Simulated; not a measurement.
Pressure against volume: CaGaSnH

```cif
data_structure
_symmetry_space_group_name_H-M 'P3m1'
_symmetry_Int_Tables_number 156
_cell_length_a 4.3852
_cell_length_b 4.3852
_cell_length_c 4.9679
_cell_angle_alpha 90.000
_cell_angle_beta 90.000
_cell_angle_gamma 120.000
_cell_volume 82.73
loop_
_atom_site_label
_atom_site_type_symbol
_atom_site_symmetry_multiplicity
_atom_site_Wyckoff_symbol
_atom_site_fract_x
_atom_site_fract_y
_atom_site_fract_z
_atom_site_occupancy
Ca1 Ca 1 b 0.33333 0.66667 0.00000 1
Ga1 Ga 1 a 0.00000 0.00000 0.61640 1
Sn1 Sn 1 c 0.66667 0.33333 0.44650 1
H1 H 1 a 0.00000 0.00000 0.96400 1
```

The runs use the primitive cell with vectors (4.385, 0.000, 0.000), (-2.193, 3.798, 0.000), (0.000, 0.000, 4.968) Å, to which the k mesh refers.

The geometry is COD entry 4124019, unchecked; take it as a test cell.

Spin–orbit coupling is left out, though it moves levels of the heavy atoms by tenths of an eV or more.

Methods: DFT, LDA, all-electron LAPW, scalar-relativistic; DFT, LDA, PAW with the program's default frozen-core files, scalar-relativistic.

For LAPW: a Γ-centred 8×8×6 k mesh, Fermi–Dirac smearing of 0.02 eV, basis error target 0.5 meV/atom, no spin polarisation. PAW takes a cutoff of 420 eV at this cell (files made with PBE, cores remade for this functional). The runs share mesh, smearing and spin set-up. Plane-wave (PAW) pressures include the program's estimate of the Pulay term.

The cell above is scaled evenly, with fractional coordinates and shape held.

```
V/V(cell)  V (Å³/atom)  P, LAPW (GPa)  P, PAW (GPa)  gap on the k mesh, LAPW (eV)  free energy over the lowest listed, PAW (meV/atom)
   0.9400       19.442          -1.33         -1.33                          0.25                                                 0.0
   0.9600       19.856          -2.39         -2.39                          0.27                                                 4.8
   0.9800       20.270          -3.34         -3.34                          0.24                                                12.3
   0.9900       20.477          -3.77         -3.77                          0.23                                                16.9
   1.0000       20.683          -4.18         -4.18                          0.21                                                22.0
   1.0100       20.890          -4.56         -4.57                          0.19                                                27.6
   1.0200       21.097          -4.92         -4.93                          0.18                                                33.8
   1.0400       21.511          -5.58         -5.59                          0.14                                                47.4
   1.0600       21.924          -6.16         -6.17                          0.11                                                62.6
```

Cost: 18 timed runs behind this (inputs of 4 atoms) needed 11 s to 2.9 min of wall time each (median 89 s), on one thread of Intel Xeon Platinum 8124M (Skylake/Cascade Lake) or Intel Xeon Platinum 8259CL (Skylake/Cascade Lake). Launch command: `dft run input.yaml --threads 1 --pin off --max-ram 4096MiB --backend cpu --events-out ev --progress --plain --runs-dir out`. The hosts were shared, and the program was a development build.
